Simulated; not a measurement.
SrCo2As2:

```
CELL_PARAMETERS angstrom
-1.99076 1.99076 5.72436
1.99076 -1.99076 5.72436
1.99076 1.99076 -5.72436
ATOMIC_POSITIONS crystal
Sr 0.00000 0.00000 0.00000
As 0.64865 0.64865 0.00000
As 0.35135 0.35135 0.00000
Co 0.25000 0.75000 0.50000
Co 0.75000 0.25000 0.50000
```

The cell is a database's computed one.

Base run:

- Program: an electronic-structure code
- Functional: RPBE
- Potentials or basis: built-in PAW
- Cutoff: 420 eV (not typed: the program's choice for these potentials)
- k mesh: 9 × 9 × 9
- Occupations: fermi-dirac, width 0.05 eV
- Spin: collinear spin, ferromagnetic start
- Starting moments: [0.0, 0.0, 0.0, 2.0, 2.0] μB

Its results: band gap on the k mesh none (metal or under the smearing width); pressure 5.0 GPa; net moment 1.15 μB per cell; site moments Sr +0.01; As +0.00; Co +0.56 μB; largest force 0.690 eV/Å.

Question: The run is repeated on the same cell with these changes: functional from RPBE to LDA. What comes out?

Answer: Band gap on the k mesh none (metal or under the smearing width); pressure -6.0 GPa; net moment 1.02 μB per cell; site moments Sr +0.01; As +0.00; Co +0.49 μB; largest force 0.019 eV/Å.

LDA binds more tightly than RPBE, so the same cell stands under less pressure.

Caveats: the PAW data sets come from PBE, with cores solved anew for the run's functional, which leaves a small shift of forces and pressure.

Wall-clock times with 5 atoms in the input: LDA band structure, 52 s on 2 threads of AMD EPYC 7R43 (Zen 3); RPBE band structure, 52 s on 2 threads of Intel Xeon 6975P-C (Granite Rapids). The times give a sense of scale, and aren't a controlled comparison. The hosts were shared, so the times are rough. The program was a development build.
